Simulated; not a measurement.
A crystal relaxed with r2SCAN has space group I-42d (No. 122) and a = 4.946 Å, c = 7.314 Å.

```
atom  site       x       y       z
  Xx    4a  0.0000  0.0000  0.0000
   O    8d  0.0981  0.2500  0.1250
```

r2SCAN gives a direct gap of 6.56 eV at Γ. With HSE06 the gap is 7.72 eV and direct, at Γ. Meshes: r2SCAN 8×8×8, HSE06 4×4×4. r2SCAN's ε∞ is 2.1 along x and y, 2.2 along z.

**Question.** Which element is Xx?
A. Pb
B. Si
C. Sn
D. C

**Answer.** B. Xx is Si: a 6-atom cell of SiO2 (I-42d) from a materials database. Si is surrounded by 4 O at 1.61 Å; O is surrounded by 2 Si at 1.61 Å.

Spin-unpolarised throughout; all numbers are computed.

The meshes of the hybrids are coarse, so their gaps aren't converged to the digits shown.

Time and hardware: 7 timed runs behind this (inputs of 6 atoms) needed 5.5 to 81 s of wall time each (median 27 s), on 4 threads of Arm Neoverse V1. The hosts were shared, and the program was a development build.
